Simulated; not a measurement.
# MnAs (P6_3/mmc): settings compared, part 2 of 3

The steps go on from the part before.

## Step 3: Band structure, PBEsol, collinear spin, ferromagnetic start

input.yaml

```yaml
crystal:
  lattice:
    - [3.71, 0.0, 0.0]
    - [-1.855, 3.212954248, 0.0]
    - [0.0, 0.0, 5.691]
  atoms:
    - { symbol: As, position: [0.6666666667, 0.3333333333, 0.75] }
    - { symbol: As, position: [0.3333333333, 0.6666666667, 0.25] }
    - { symbol: Mn, position: [0.0, 0.0, 0.5], spin: 4.0 }
    - { symbol: Mn, position: [0.0, 0.0, 0.0], spin: 4.0 }
hamiltonian:
  xc: pbesol
  pseudopotentials: { kind: paw }
magnetization:
  spin_polarized: true
kpoints:
  mp_grid: { grid: [8, 8, 5] }
  band_path:
    path:
      - [[0.0, 0.0, 0.0], [0.5, 0.0, 0.0], [0.3333333333, 0.3333333333, 0.0], [0.0, 0.0, 0.0], [0.0, 0.0, 0.5], [0.5, 0.0, 0.5], [0.3333333333, 0.3333333333, 0.5], [0.0, 0.0, 0.5]]
      - [[0.5, 0.0, 0.5], [0.5, 0.0, 0.0]]
      - [[0.3333333333, 0.3333333333, 0.0], [0.3333333333, 0.3333333333, 0.5]]
    npoints: 14
scf:
  occupations: { method: fermi_dirac, width: 0.05 }
  n_extra_bands: 10
output:
  forces: true
  stress: true
  eigenvalues: true
  fatbands: true
  write_density: true
  write_potential: true
  elf: true
  volumetric_format: npy
```

Potentials or basis: built-in PAW.

Run with:

```bash
$ dft run input.yaml --threads 2 --pin off --max-ram 5632MiB --backend cpu --events-out ev --progress --plain --runs-dir out
```

Output:

```text
Warning: the band count 40 (scf.n_extra_bands) hosts the net moment |M| = 8.0000 μB (N_el = 60) but caps the reachable moment at 2·n_bands − N_el = 20.0000 μB, below the 41 bands that the automatic rule leaves for it — a moment growing past the seed, or the majority channel's smearing tail, pins there with fewer empty majority states than that count leaves; raise or omit scf.n_extra_bands unless the cap is intended
Warning: RAYON_NUM_THREADS=2 ignored (pool sized by the plan → 2); use --threads N
scf.n_extra_bands = 10 over 30 filled bands (N_el = 60.0): the run solves 40 bands
Engine: dft, x86_64-unknown-linux-gnu
Pseudopotentials: kind: paw
Pseudopotential: As, paw, valence charge 15, recommended cutoff 420 eV (normal), As.paw
Pseudopotential: Mn, paw, valence charge 15, recommended cutoff 420 eV (normal), Mn.paw
Functional definition: PBEsol
  exchange = pbesol_x
  correlation = pbesol_c
Crystal: 4 atoms, lattice volume = 67.837 Å³
Basis set: ecut = 420 eV, 1339 PW (Γ), exchange–correlation on 50×50×80 points (8 copies of the dense FFT grid, shifted against one another)
Bands: 40, of which v1, the nominal top of the filled ones, is band 30 counted from 1 (29 counted from 0)
Symmetry: 24 space group operations
Space group: P63/mmc (ITA 194), of the structure as read, at distance tolerance 4.1e-5 Å
Magnetic group: BNS 194.263 (UNI 1493), of the structure as read, at distance tolerance 4.1e-5 Å
k-points: 30 of 320
Non-local potential: As, projectors of the file, l = 0: 2, l = 1: 2, l = 2: 3, l = 3: 1
Non-local potential: Mn, projectors of the file, l = 0: 3, l = 1: 2, l = 2: 3, l = 3: 1
PAW form: soft (Blöchl's): semilocal exchange-correlation on the pseudo side does not see the compensation charge
PAW frozen core: As, regenerated for the run's functional, and the local potential with it (the file was generated under x = pbe(κ = 0.804, μ = 0.2195149727645171), c = pbe(β = 0.06672455060314922))
PAW frozen core: Mn, regenerated for the run's functional, and the local potential with it (the file was generated under x = pbe(κ = 0.804, μ = 0.2195149727645171), c = pbe(β = 0.06672455060314922))
PAW one-centre angular grid: As, 590 points (default); XC on 64 Gauss nodes
PAW one-centre angular grid: Mn, 590 points (default); XC on 64 Gauss nodes
Initial density: superposition of atomic densities (chi_scale 0.1, normalization cell)
Starting moments: Σ|m| = 8 μB on 2 of 4 sites
Initial wavefunctions: pseudopotential atomic-orbital guess
Functional: x = pbesol(κ = 0.804, μ = 0.12345679012345678), c = pbesol(β = 0.046)
iter 1 solved again at ethr=1.07e-3 eV; its pass at ethr=3.10e-3 eV (dr2=6.43e-1 eV) is discarded
SCF iter   1: F=—  HF=-17363.472851 eV  |F-HF|=—  |Δ(HF+E_count)|=         —  Δρ=3.99e-2 (↑3.99e-2 ↓2.33e-2)  dr2=6.47e-1  dr2_m=4.84e-1  M=6.572 μB ∫|m|=7.103 μB  β_m=0.30  ethr=1.07e-3  ⟨swp⟩=1.0  Hψ=10824  notcnv=0
Mixer restart at iter 1: flushing history
preconditioner: auto → Kerker (q_TF=auto, 2.673 Å⁻¹)  [metal: Δε(μ)=0.028 eV  Ē_g=7.889 eV  σ=0.050 eV  W_gap=0.14  n_scr=22 (ndim 8)  ℏωp=22.1 eV  f_vac=0.000  D(μ)=2.34/eV (n_scr^D=22)]
spin=Collinear: Kerker preconditioning applied to the charge; magnetization (m = ρ↑ − ρ↓) channel mixes plain (no charge-response kernel on spin).
SCF iter   2: F=—  HF=-17363.326712 eV  |F-HF|=—  |Δ(HF+E_count)|=   1.46e-1  Δρ=2.03e-2 (↑1.77e-2 ↓2.03e-2)  dr2=2.21e-1  dr2_m=1.67e-1  M=6.582 μB ∫|m|=7.176 μB  β_m=0.44  ethr=1.07e-3  ⟨swp⟩=2.0  Hψ=3079  notcnv=0
SCF iter   3: F=—  HF=-17363.747597 eV  |F-HF|=—  |Δ(HF+E_count)|=         —  Δρ=1.94e-2 (↑8.20e-3 ↓1.94e-2)  dr2=3.24e-1  dr2_m=8.50e-2  M=6.353 μB ∫|m|=7.056 μB  β_m=0.44  ethr=3.68e-4  ⟨swp⟩=2.2  Hψ=3408  notcnv=0  defer=34
Mixer restart at iter 3: flushing history
SCF iter   4: F=—  HF=-17364.042721 eV  |F-HF|=—  |Δ(HF+E_count)|=   2.95e-1  Δρ=1.37e-2 (↑7.60e-3 ↓1.37e-2)  dr2=1.68e-1  dr2_m=5.46e-2  M=6.280 μB ∫|m|=6.987 μB  β_m=0.65  ethr=3.68e-4  ⟨swp⟩=2.0  Hψ=3359  notcnv=0  defer=109
SCF iter   5: F=—  HF=-17364.163358 eV  |F-HF|=—  |Δ(HF+E_count)|=   1.21e-1  Δρ=3.16e-3 (↑3.16e-3 ↓2.84e-3)  dr2=4.13e-2  dr2_m=5.85e-5  M=6.189 μB ∫|m|=6.909 μB  β_m=0.65  ethr=2.80e-4  ⟨swp⟩=2.1  Hψ=3561  notcnv=0  defer=122
SCF iter   6: F=—  HF=-17364.137708 eV  |F-HF|=—  |Δ(HF+E_count)|=   2.56e-2  Δρ=2.69e-3 (↑2.30e-3 ↓2.69e-3)  dr2=9.01e-3  dr2_m=3.53e-4  M=6.163 μB ∫|m|=6.871 μB  β_m=0.82  ethr=6.89e-5  ⟨swp⟩=2.2  Hψ=4011  notcnv=0  defer=138
SCF iter   7: F=—  HF=-17364.154020 eV  |F-HF|=—  |Δ(HF+E_count)|=   1.63e-2  Δρ=1.70e-3 (↑7.64e-4 ↓1.70e-3)  dr2=2.77e-3  dr2_m=3.30e-4  M=6.209 μB ∫|m|=6.912 μB  β_m=0.91  ethr=1.50e-5  ⟨swp⟩=2.0  Hψ=3606  notcnv=0  defer=137
SCF iter   8: F=—  HF=-17364.155990 eV  |F-HF|=—  |Δ(HF+E_count)|=   1.97e-3  Δρ=7.99e-4 (↑7.99e-4 ↓4.54e-4)  dr2=1.13e-3  dr2_m=2.32e-5  M=6.233 μB ∫|m|=6.938 μB  β_m=0.96  ethr=4.62e-6  ⟨swp⟩=2.0  Hψ=4555  notcnv=0  defer=137
SCF iter   9: F=—  HF=-17364.155836 eV  |F-HF|=—  |Δ(HF+E_count)|=   1.54e-4  Δρ=3.03e-4 (↑3.03e-4 ↓1.49e-4)  dr2=1.55e-4  dr2_m=4.96e-6  M=6.232 μB ∫|m|=6.937 μB  β_m=0.84  ethr=1.89e-6  ⟨swp⟩=2.6  Hψ=3695  notcnv=0  defer=137
SCF iter  10: F=—  HF=-17364.155806 eV  |F-HF|=—  |Δ(HF+E_count)|=   3.05e-5  Δρ=3.44e-5 (↑3.44e-5 ↓2.99e-5)  dr2=3.92e-6  dr2_m=3.07e-8  M=6.231 μB ∫|m|=6.935 μB  β_m=0.85  ethr=2.58e-7  ⟨swp⟩=2.0  Hψ=3593  notcnv=0  defer=137
SCF iter  11: F=—  HF=-17364.155806 eV  |F-HF|=—  |Δ(HF+E_count)|=   3.60e-7  Δρ=2.37e-5 (↑9.21e-6 ↓2.37e-5)  dr2=7.38e-7  dr2_m=9.00e-8  M=6.231 μB ∫|m|=6.936 μB  β_m=0.93  ethr=6.54e-9  ⟨swp⟩=2.0  Hψ=3595  notcnv=0  defer=137
SCF iter  12: F=—  HF=-17364.155806 eV  |F-HF|=—  |Δ(HF+E_count)|=   2.25e-7  Δρ=6.19e-6 (↑4.15e-6 ↓6.19e-6)  dr2=7.98e-8  dr2_m=1.08e-9  M=6.231 μB ∫|m|=6.935 μB  β_m=0.96  ethr=1.23e-9  ⟨swp⟩=2.0  Hψ=2928  notcnv=0  defer=137
SCF iter  13: F=-17364.155806 eV  HF=-17364.155806 eV  |F-HF|=4.04e-10  |Δ(HF+E_count)|=   4.49e-9  Δρ=7.63e-7 (↑6.91e-7 ↓7.63e-7)  dr2=1.80e-9  dr2_m=1.36e-11  M=6.231 μB ∫|m|=6.935 μB  ethr=1.33e-10  ⟨swp⟩=9.4  Hψ=14003  notcnv=0
SCF 1 converged in 13 iterations: F = -17364.155806 eV  dr2 = 1.80e-9
NSCF: frozen V_eff on 129 k-points
SCF converged after 13 iterations
Magnetization: 6.2312 μB (33.1156 up, 26.8844 down)
Absolute magnetization: 6.9329 μB (∫|ρ↑−ρ↓|, with the PAW one-centre terms)
Spin contamination: 0.2400 ħ² per cell (⟨S²⟩ above its minimum at these occupations)
Per-site moments (μB) at R_I (Å): [(-0.11685034718637483, 1.0607147667890535), (-0.11685034718637538, 1.0607147667890535), (3.117794328850084, 1.0607147667890535), (3.1177943288500845, 1.0607147667890535)]
Free energy (F): -17364.155806 eV
Harris-Foulkes:  -17364.155806 eV  (|F-HF|=4.04e-10)
Internal energy: -17364.133183 eV  (E = F + TS)
E sigma→0 (E₀):  -17364.144495 eV
Entropy (-TS):   -0.022624 eV (-5.656 meV/atom)
Fermi energy:    13.131030 eV
--- Per-component energies (eV) ---
  E_band       = -921.294345
  E_kinetic    = 812.923684
  E_local      = -7134.799952  (includes V_loc(G=0)·N_el)
  E_nonlocal   = -840.664534
  E_hartree    = 3416.006080
  E_xc         = -381.143397
  E_vxc        = -446.140656  (∫ρ·V_xc dr)
  E_paw        = -6133.970352  (= ΣΔE_a)
  E_vpaw       = -144.625617  (= ΣTr[D̂ρ^β])
  E_aug_tail   = -0.000007  (compensation charges beyond the density's cutoff)
  E_ewald      = -7104.756863
  E_core_change = 2.272158  (= ΣΔE_core)
  E_smearing   = -0.022624  (= −TS)
  E_closure    = -0.000000  (closes the sum)
  Σ components = -17364.155806   (vs F -17364.155806, Δ=0.00e0)
--- Forces (eV/Å), atoms counted from 1 ---
  atom   1  As     0.00000000     0.00000000     0.00000000
  atom   2  As     0.00000000    -0.00000000    -0.00000000
  atom   3  Mn     0.00000000     0.00000000     0.00000000
  atom   4  Mn    -0.00000000     0.00000000     0.00000000
  max |Σ_I F_I| component: 3.47e-18 eV/Å
--- Stress (GPa, compression-positive) ---
       -7.727843       0.000000       0.000000
       -0.000000      -7.727843      -0.000000
        0.000000      -0.000000     -10.651272
  P = ⅓ Tr σ = -8.7023 GPa (-87.023 kbar)
--- Band table (eV; the first three rows and the last of 60) ---
  k-point 0 ↑: bands = ["-67.6480", "-67.6392", "-36.6002", "-36.6002", "-36.5907", "-36.5907", "-36.4208", "-36.3213", "-22.5574", "-22.5574", "-22.5514", "-22.5514", "-22.5463", "-22.5452", "-22.5418", "-22.5418", "-22.5406", "-22.5406", "-0.0717", "2.4726", "6.6380", "8.9566", "8.9566", "9.7064", "10.2366", "10.2366", "10.4530", "10.4530", "11.3258", "11.3258", "12.6989", "13.6792", "13.6792", "14.6071", "15.9952", "15.9952", "16.8697", "18.1035", "19.8856", "19.8856"]
  k-point 1 ↑: bands = ["-67.6472", "-67.6400", "-36.5993", "-36.5993", "-36.5916", "-36.5916", "-36.4114", "-36.3309", "-22.5569", "-22.5569", "-22.5520", "-22.5520", "-22.5462", "-22.5453", "-22.5417", "-22.5417", "-22.5407", "-22.5407", "0.0864", "2.0505", "7.2697", "9.0691", "9.0691", "9.7510", "10.2817", "10.2817", "10.3054", "10.3054", "11.1158", "11.1158", "12.4782", "13.6758", "14.0571", "14.0571", "15.8711", "15.8711", "17.2051", "18.8262", "19.9067", "19.9067"]
  k-point 2 ↑: bands = ["-67.6450", "-67.6422", "-36.5969", "-36.5969", "-36.5940", "-36.5940", "-36.3866", "-36.3558", "-22.5554", "-22.5554", "-22.5535", "-22.5535", "-22.5459", "-22.5456", "-22.5413", "-22.5413", "-22.5410", "-22.5410", "0.5466", "1.2544", "8.5877", "9.3893", "9.3893", "9.6010", "9.8498", "9.8498", "10.4976", "10.4976", "10.7794", "10.7794", "12.1111", "12.3747", "14.8033", "14.8033", "15.4719", "15.4719", "18.0510", "19.0063", "20.1056", "20.1056"]
  k-point 29 ↓: bands = ["-64.2573", "-64.2542", "-33.2235", "-33.2213", "-33.2196", "-33.2176", "-33.1775", "-33.1422", "-22.5758", "-22.5749", "-22.5749", "-22.5733", "-22.5670", "-22.5669", "-22.5619", "-22.5617", "-22.5608", "-22.5605", "2.3012", "2.3628", "7.8558", "8.1371", "8.8607", "9.4231", "10.8651", "10.9100", "13.3273", "13.5526", "13.7238", "13.9637", "14.1532", "14.2597", "14.5763", "14.8015", "16.6646", "16.9722", "19.0447", "19.7201", "20.0953", "21.4478"]
```

Run time: 16 s. Hardware: 2 threads of Intel Xeon Platinum 8259CL at 2.50GHz (Skylake/Cascade Lake), shared host; peak memory 0.59 GiB.

Results:

```
Free energy            : -17364.1558 eV
Pressure               : -8.7 GPa
Band gap on the k mesh : none (metal or under the smearing width)
Net moment             : 6.23 μB per cell
Absolute moment        : 6.93 μB per cell
Site moments           : As -0.12; Mn +3.12 μB
```

Levels at the corners of the path, in eV from the Fermi level:
Spin up:
| point | band 29 | band 30 | band 31 | band 32 | band 33 | band 34 | band 35 | band 36 | band 37 | band 38 |
| --- | --- | --- | --- | --- | --- | --- | --- | --- | --- | --- |
| Γ | -1.81 | -1.81 | -0.43 | 0.55 | 0.55 | 1.48 | 2.86 | 2.86 | 3.74 | 4.97 |
| M | -2.11 | -2.11 | -2.06 | -1.85 | -1.58 | -0.54 | 1.07 | 3.15 | 4.67 | 4.80 |
| K | -2.20 | -1.99 | -1.99 | -1.62 | -0.45 | -0.45 | 0.28 | 0.28 | 2.88 | 8.64 |
| Γ | -1.81 | -1.81 | -0.43 | 0.55 | 0.55 | 1.48 | 2.86 | 2.86 | 3.74 | 4.97 |
| A | -2.50 | -2.50 | -1.03 | -1.03 | 2.03 | 2.03 | 2.03 | 2.03 | 5.43 | 5.43 |
| L | -2.21 | -2.21 | -1.88 | -1.88 | 0.47 | 0.47 | 1.31 | 1.31 | 4.03 | 4.03 |
| H | -2.09 | -2.09 | -1.52 | -1.52 | -1.44 | -1.44 | 2.72 | 2.72 | 5.51 | 5.51 |
| A | -2.50 | -2.50 | -1.03 | -1.03 | 2.03 | 2.03 | 2.03 | 2.03 | 5.43 | 5.43 |
| L | -2.21 | -2.21 | -1.88 | -1.88 | 0.47 | 0.47 | 1.31 | 1.31 | 4.03 | 4.03 |
| M | -2.11 | -2.11 | -2.06 | -1.85 | -1.58 | -0.54 | 1.07 | 3.15 | 4.67 | 4.80 |
| K | -2.20 | -1.99 | -1.99 | -1.62 | -0.45 | -0.45 | 0.28 | 0.28 | 2.88 | 8.64 |
| H | -2.09 | -2.09 | -1.52 | -1.52 | -1.44 | -1.44 | 2.72 | 2.72 | 5.51 | 5.51 |
Spin down:
```tsv
point	band 24	band 25	band 26	band 27	band 28	band 29	band 30	band 31
Γ	-1.14	-0.17	-0.17	0.01	0.01	0.55	0.55	1.25
M	-3.13	-2.70	-2.02	-1.33	0.67	0.72	0.77	0.81
K	-2.99	-2.99	-2.67	-0.04	0.67	0.67	0.99	0.99
Γ	-1.14	-0.17	-0.17	0.01	0.01	0.55	0.55	1.25
A	-1.98	-1.98	-1.98	0.37	0.37	0.37	0.37	0.74
L	-2.39	-2.32	-2.32	-0.10	-0.10	0.93	0.93	1.06
H	-4.42	-2.19	-2.19	0.43	0.43	0.56	0.56	1.17
A	-1.98	-1.98	-1.98	0.37	0.37	0.37	0.37	0.74
L	-2.39	-2.32	-2.32	-0.10	-0.10	0.93	0.93	1.06
M	-3.13	-2.70	-2.02	-1.33	0.67	0.72	0.77	0.81
K	-2.99	-2.99	-2.67	-0.04	0.67	0.67	0.99	0.99
H	-4.42	-2.19	-2.19	0.43	0.43	0.56	0.56	1.17
```

Caveat: only a ferromagnetic start was run, and an antiferromagnetic order may lie lower in energy; the PAW data sets come from PBE, with cores solved anew for the run's functional, which leaves a small shift of forces and pressure.

(Part 2 of 3 ends here.)
